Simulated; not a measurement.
# TiRh (P4/mmm): a series of runs

One crystal, TiRh, is run at these levels: PBEsol; tasks: single point.

Everything below comes from runs of the program. Logs are shortened: lines on timing, memory, paths and dates and some standing lists are left out, and cuts for length are marked.

## 1. The crystal as given

Symmetry: P4/mmm, No. 123, tetragonal system. Conventional cell: a = 2.988 Å, b = 2.988 Å, c = 3.350 Å, α = 90.00°, β = 90.00°, γ = 90.00°. Rh (site symmetry 4/mmm) is surrounded by 8 Ti at 2.70 Å and 4 Rh at 2.99 Å. Around Ti (site symmetry 4/mmm) lie 8 Rh at 2.70 Å and 4 Ti at 2.99 Å.

## 2. Single point, PBEsol, 14.06 Å³/atom (volume scaled by 0.94)

The input, input.yaml:

```yaml
crystal:
  lattice:
    - [2.9270032928, 0.0, 0.0]
    - [0.0, 2.9270032928, 0.0]
    - [0.0, 0.0, 3.2816134642]
  atoms:
    - { symbol: Rh, position: [0.0, 0.0, 0.0] }
    - { symbol: Ti, position: [0.5, 0.5, 0.5] }
kpoints:
  mp_grid: { grid: [9, 9, 8] }
scf:
  occupations: { method: fermi_dirac, width: 0.05 }
hamiltonian:
  xc: pbesol
  pseudopotentials: { kind: all_electron, lapw: { basis_error: 0.0005 } }
output:
  forces: true
  stress: true
  eigenvalues: true
```

Potentials or basis: all-electron LAPW, scalar-relativistic.

Started as:

```sh
dft run input.yaml --threads 1 --pin off --max-ram 3072MiB --backend cpu --events-out ev --progress --plain --runs-dir out
```

Standard output:

```text
Warning: RAYON_NUM_THREADS=1 ignored (pool sized by the plan → 1); use --threads N
LAPW: plane waves up to 8.813 Å⁻¹, error target 5.0e-4 eV per atom; small_component_spin mean_spin; Ti in spheres of 1.295 Å, 12 of its electrons in bands, Dirac shells []; Rh in spheres of 1.347 Å, 27 of its electrons in bands, Dirac shells [] (how accurate: hamiltonian.pseudopotentials.lapw.basis_error, Limitations)
Engine: dft, aarch64-unknown-linux-gnu
Pseudopotentials: kind: all_electron
Pseudopotential: Rh, LAPW, valence charge 27, lapw/all_electron/scalar/gaussian/Rh, Koelling and Harmon's equation, gaussian nucleus
Pseudopotential: Ti, LAPW, valence charge 12, lapw/all_electron/scalar/gaussian/Ti, Koelling and Harmon's equation, gaussian nucleus
Functional definition: PBEsol
  exchange = pbesol_x
  correlation = pbesol_c
Crystal: 2 atoms, lattice volume = 28.115 Å³
Basis set: ecut = 295.9014662662248 eV, 321 PW (Γ), exchange–correlation at level 2
Bands: 24, of which v1, the nominal top of the filled ones, is band 20 counted from 1 (19 counted from 0)
Symmetry: 16 space group operations
Space group: P4/mmm (ITA 123), of the structure as read, at distance tolerance 3.0e-5 Å
k-points: 75 of 648
Non-local potential: Rh, projectors of the file, none
Non-local potential: Ti, projectors of the file, none
Initial density: superposition of atomic densities (chi_scale 0.1, normalization cell, long waves kept (reshape's long-wave potential 0.00 eV rms))
Initial wavefunctions: plane waves of lowest kinetic energy (no species holds an atomic orbital)
Functional: x = pbesol(κ = 0.804, μ = 0.12345679012345678), c = pbesol(β = 0.046)
iter 1 solved again at ethr=3.33e-3 eV; its pass at ethr=1.00e-1 eV (dr2=1.30e0 eV) is discarded
SCF iter   1: F=—  HF=-153333.399995 eV  |F-HF|=—  |Δ(HF+E_count)|=         —  Δρ=6.18e-2  dr2=1.30e0  ethr=3.33e-3  ⟨swp⟩=2.0  Hψ=12157  notcnv=0
preconditioner: auto → Kerker (q_TF=auto, 2.881 Å⁻¹)  [metal: Δε(μ)=0.008 eV  Ē_g=5.082 eV  σ=0.050 eV  W_gap=0.04  n_scr=14 (ndim 8)  ℏωp=25.3 eV  f_vac=0.000  D(μ)=2.84/eV (n_scr^D=28)]
SCF iter   2: F=—  HF=-153334.493832 eV  |F-HF|=—  |Δ(HF+E_count)|=    1.09e0  Δρ=9.49e-2  dr2=4.47e0  ethr=3.33e-3  ⟨swp⟩=2.3  Hψ=5357  notcnv=0  recentre
iter 3 solved again at ethr=1.61e-4 eV; its pass at ethr=3.33e-3 eV (dr2=6.28e-2 eV) is discarded
SCF iter   3: F=—  HF=-153332.309702 eV  |F-HF|=—  |Δ(HF+E_count)|=    2.18e0  Δρ=1.83e-2  dr2=6.29e-2  ethr=1.61e-4  ⟨swp⟩=2.0  Hψ=9152  notcnv=0
SCF iter   4: F=—  HF=-153332.231399 eV  |F-HF|=—  |Δ(HF+E_count)|=         —  Δρ=6.24e-3  dr2=9.01e-3  ethr=1.61e-4  ⟨swp⟩=2.1  Hψ=5705  notcnv=0
the basis was enlarged: its passes take 1.2 MiB over the memory plan, 1 of 1 planned eigensolver slots
SCF iter   5: F=—  HF=-153332.233336 eV  |F-HF|=—  |Δ(HF+E_count)|=   1.94e-3  Δρ=5.73e-3  dr2=1.36e-2  ethr=2.31e-5  ⟨swp⟩=2.0  Hψ=5439  notcnv=0
SCF iter   6: F=—  HF=-153332.229950 eV  |F-HF|=—  |Δ(HF+E_count)|=   3.39e-3  Δρ=2.53e-3  dr2=2.58e-3  ethr=2.31e-5  ⟨swp⟩=2.0  Hψ=5349  notcnv=0
SCF iter   7: F=—  HF=-153332.229584 eV  |F-HF|=—  |Δ(HF+E_count)|=   3.66e-4  Δρ=5.33e-4  dr2=1.04e-4  ethr=6.62e-6  ⟨swp⟩=2.0  Hψ=5415  notcnv=0
SCF iter   8: F=—  HF=-153332.229564 eV  |F-HF|=—  |Δ(HF+E_count)|=   2.03e-5  Δρ=3.31e-4  dr2=5.36e-5  ethr=2.66e-7  ⟨swp⟩=2.0  Hψ=5419  notcnv=0
SCF iter   9: F=—  HF=-153332.229553 eV  |F-HF|=—  |Δ(HF+E_count)|=   1.12e-5  Δρ=6.45e-5  dr2=1.44e-6  ethr=1.37e-7  ⟨swp⟩=2.0  Hψ=5418  notcnv=0
SCF iter  10: F=—  HF=-153332.229552 eV  |F-HF|=—  |Δ(HF+E_count)|=   7.36e-7  Δρ=1.47e-5  dr2=1.02e-7  ethr=3.70e-9  ⟨swp⟩=2.0  Hψ=5418  notcnv=0
SCF iter  11: F=-153332.229552 eV  HF=-153332.229552 eV  |F-HF|=2.08e-8  |Δ(HF+E_count)|=   1.18e-8  Δρ=6.12e-6  dr2=1.88e-8  ethr=2.62e-10  ⟨swp⟩=2.0  Hψ=5418  notcnv=0
SCF 1 converged in 11 iterations: F = -153332.229552 eV  dr2 = 1.88e-8
SCF converged after 11 iterations
Free energy (F): -153332.229552 eV
Harris-Foulkes:  -153332.229552 eV  (|F-HF|=2.08e-8)
Internal energy: -153332.209899 eV  (E = F + TS)
E sigma→0 (E₀):  -153332.219725 eV
Entropy (-TS):   -0.019653 eV (-9.826 meV/atom)
Fermi energy:    21.066556 eV
--- Per-component energies (eV) ---
  E_band       = -2946.837952
  E_kinetic    = 158975.428420
  E_xc         = -4838.982862
  E_electrostatic = -307468.655458  (all electrons and nuclei)
  E_smearing   = -0.019653  (= −TS)
  E_closure    = 0.000000  (closes the sum)
  E_atoms      = -153315.383063  (free atoms, spherical and without spin; not in F)
  Σ components = -153332.229552   (vs F -153332.229552, Δ=0.00e0)
  Basis errors (estimates in eV, not in F): energy 9.3e-5 per atom: plane waves 7.9e-5 (4.1e-5 summed), levels above the bands 2.7e-24, relativity 1.4e-8, radial functions 1.4e-5, core shells 6.3e-7; eigenvalues (radial functions only) 8.5e-7; not estimated: angular momenta, meshes, grids; target (lapw.basis_error) 5.0e-4; muffin-tin radii Ti 1.295 Å, Rh 1.347 Å
--- Forces (eV/Å), atoms counted from 1 ---
  atom   1  Rh    -0.00000000    -0.00000000     0.00000000
  atom   2  Ti    -0.00000000    -0.00000000     0.00000000
  max |Σ_I F_I| component: 6.31e-30 eV/Å
--- Stress (GPa, compression-positive) ---
        4.936146       0.000000       0.000000
        0.000000       4.936146       0.000000
        0.000000       0.000000       8.247268
  P = ⅓ Tr σ = 6.0399 GPa (60.399 kbar)
--- Band table (eV; the first three rows and the last of 75) ---
  k-point 0: bands = ["-276.0685", "-276.0677", "-276.0516", "-276.0516", "-276.0285", "-57.8629", "-36.0288", "-25.7607", "-25.7223", "-25.7223", "-12.3346", "-12.2154", "-12.2154", "13.3284", "15.4090", "15.5386", "18.4451", "18.4451", "19.1845", "21.4072", "22.4024", "23.8300", "23.9527", "23.9527"]
  k-point 1: bands = ["-276.0685", "-276.0677", "-276.0516", "-276.0516", "-276.0285", "-57.8625", "-36.0284", "-25.7653", "-25.7215", "-25.7215", "-12.3567", "-12.2162", "-12.2162", "13.6025", "15.5831", "15.6505", "18.4652", "18.4652", "19.2419", "21.1781", "22.3578", "23.5800", "23.5800", "23.7325"]
  k-point 2: bands = ["-276.0685", "-276.0677", "-276.0516", "-276.0516", "-276.0285", "-57.8615", "-36.0274", "-25.7764", "-25.7193", "-25.7193", "-12.4098", "-12.2181", "-12.2181", "14.3546", "15.9574", "16.0483", "18.5268", "18.5268", "19.3904", "20.5994", "22.1144", "22.8110", "22.8110", "23.4884"]
  k-point 74: bands = ["-276.0685", "-276.0677", "-276.0516", "-276.0516", "-276.0285", "-57.8352", "-35.9440", "-25.8648", "-25.8641", "-25.7721", "-12.5244", "-12.5229", "-12.4049", "16.5531", "16.9083", "16.9853", "18.9467", "19.1274", "19.2369", "20.0138", "20.8751", "23.4582", "24.0177", "29.2933"]
```

Run time: 23 s. Hardware: 1 thread of Arm Neoverse V2, shared host; peak memory 0.43 GiB.

What came out:

| Property | Result |
| --- | --- |
| Free energy | -153332.2296 eV |
| Pressure | 6.0 GPa |
| Band gap on the k mesh | none (metal or under the smearing width) |

## 3. Single point, PBEsol, 14.36 Å³/atom (volume scaled by 0.96)

Changes to input.yaml since step 2:

```diff
@@ -2,5 +2,5 @@
   lattice:
-    - [2.9270032928, 0.0, 0.0]
-    - [0.0, 2.9270032928, 0.0]
-    - [0.0, 0.0, 3.2816134642]
+    - [2.9476166712, 0.0, 0.0]
+    - [0.0, 2.9476166712, 0.0]
+    - [0.0, 0.0, 3.3047241796]
   atoms:
```

Potentials or basis: all-electron LAPW, scalar-relativistic.

Started as:

```sh
dft run input.yaml --threads 1 --pin off --max-ram 3072MiB --backend cpu --events-out ev --progress --plain --runs-dir out
```

Wall time 22 s (1 thread of Arm Neoverse V2, shared host); peak memory 0.43 GiB.

The run converged. Its results:

| Item | Value |
| --- | --- |
| Free energy | -153332.2431 eV |
| Pressure | 1.3 GPa |
| Band gap on the k mesh | none (metal or under the smearing width) |

## 4. Single point, PBEsol, 14.66 Å³/atom (volume scaled by 0.98)

Changes to input.yaml since step 3:

```diff
@@ -2,5 +2,5 @@
   lattice:
-    - [2.9476166712, 0.0, 0.0]
-    - [0.0, 2.9476166712, 0.0]
-    - [0.0, 0.0, 3.3047241796]
+    - [2.9679457045, 0.0, 0.0]
+    - [0.0, 2.9679457045, 0.0]
+    - [0.0, 0.0, 3.3275161011]
   atoms:
```

Started as:

```sh
dft run input.yaml --threads 1 --pin off --max-ram 3072MiB --backend cpu --events-out ev --progress --plain --runs-dir out
```

Run time: 24 s. Hardware: 1 thread of Arm Neoverse V2, shared host; peak memory 0.43 GiB.

The run converged. Its results:

```yaml
Free_energy: -153332.2399 eV
Pressure: -2.9 GPa
Band_gap_on_the_k_mesh: none (metal or under the smearing width)
```

## 5. Single point, PBEsol, 14.95 Å³/atom

Changes to input.yaml since step 4:

```diff
@@ -2,5 +2,5 @@
   lattice:
-    - [2.9679457045, 0.0, 0.0]
-    - [0.0, 2.9679457045, 0.0]
-    - [0.0, 0.0, 3.3275161011]
+    - [2.988, 0.0, 0.0]
+    - [0.0, 2.988, 0.0]
+    - [0.0, 0.0, 3.35]
   atoms:
```

Started as:

```sh
dft run input.yaml --threads 1 --pin off --max-ram 3072MiB --backend cpu --events-out ev --progress --plain --runs-dir out
```

It took 24 s on 1 thread of Arm Neoverse V2, shared host; peak memory 0.43 GiB.

It converged, with:

| Item | Value |
| --- | --- |
| Free energy | -153332.2217 eV |
| Pressure | -6.7 GPa |
| Band gap on the k mesh | none (metal or under the smearing width) |

## 6. Single point, PBEsol, 15.25 Å³/atom (volume scaled by 1.02)

Changes to input.yaml since step 5:

```diff
@@ -2,5 +2,5 @@
   lattice:
-    - [2.988, 0.0, 0.0]
-    - [0.0, 2.988, 0.0]
-    - [0.0, 0.0, 3.35]
+    - [3.0077886562, 0.0, 0.0]
+    - [0.0, 3.0077886562, 0.0]
+    - [0.0, 0.0, 3.372186077]
   atoms:
```

Potentials or basis: all-electron LAPW, scalar-relativistic.

Started as:

```sh
dft run input.yaml --threads 1 --pin off --max-ram 3072MiB --backend cpu --events-out ev --progress --plain --runs-dir out
```

Run time: 24 s. Hardware: 1 thread of Arm Neoverse V2, shared host; peak memory 0.43 GiB.

Results (log left out):

```
Free energy            : -153332.1901 eV
Pressure               : -10.1 GPa
Band gap on the k mesh : none (metal or under the smearing width)
```

## 7. Single point, PBEsol, 15.55 Å³/atom (volume scaled by 1.04)

Changes to input.yaml since step 6:

```diff
@@ -2,5 +2,5 @@
   lattice:
-    - [3.0077886562, 0.0, 0.0]
-    - [0.0, 3.0077886562, 0.0]
-    - [0.0, 0.0, 3.372186077]
+    - [3.0273202986, 0.0, 0.0]
+    - [0.0, 3.0273202986, 0.0]
+    - [0.0, 0.0, 3.3940840028]
   atoms:
```

Started as:

```sh
dft run input.yaml --threads 1 --pin off --max-ram 3072MiB --backend cpu --events-out ev --progress --plain --runs-dir out
```

It took 24 s on 1 thread of Arm Neoverse V2, shared host; peak memory 0.43 GiB.

Results (log left out):

| Quantity | Value |
| --- | --- |
| Free energy | -153332.1466 eV |
| Pressure | -13.1 GPa |
| Band gap on the k mesh | none (metal or under the smearing width) |

## 8. Single point, PBEsol, 15.85 Å³/atom (volume scaled by 1.06)

Changes to input.yaml since step 7:

```diff
@@ -2,5 +2,5 @@
   lattice:
-    - [3.0273202986, 0.0, 0.0]
-    - [0.0, 3.0273202986, 0.0]
-    - [0.0, 0.0, 3.3940840028]
+    - [3.0466031134, 0.0, 0.0]
+    - [0.0, 3.0466031134, 0.0]
+    - [0.0, 0.0, 3.4157029551]
   atoms:
```

Started as:

```sh
dft run input.yaml --threads 1 --pin off --max-ram 3072MiB --backend cpu --events-out ev --progress --plain --runs-dir out
```

Wall time 22 s (1 thread of Arm Neoverse V2, shared host); peak memory 0.43 GiB.

It converged, with:

```
Free energy            : -153332.0924 eV
Pressure               : -15.8 GPa
Band gap on the k mesh : none (metal or under the smearing width)
```

## 9. For comparison

An earlier run on the cell as given: functional PBEsol; potentials or basis all-electron LAPW, scalar-relativistic; cutoff 263 eV (chosen from the basis error); basis error allowed 0.001 eV/atom; k mesh 9 × 9 × 8; occupations fermi-dirac, width 0.05 eV; no spin polarisation.

- Pressure: -6.7 GPa
- Band gap on the k mesh: none (metal or under the smearing width)
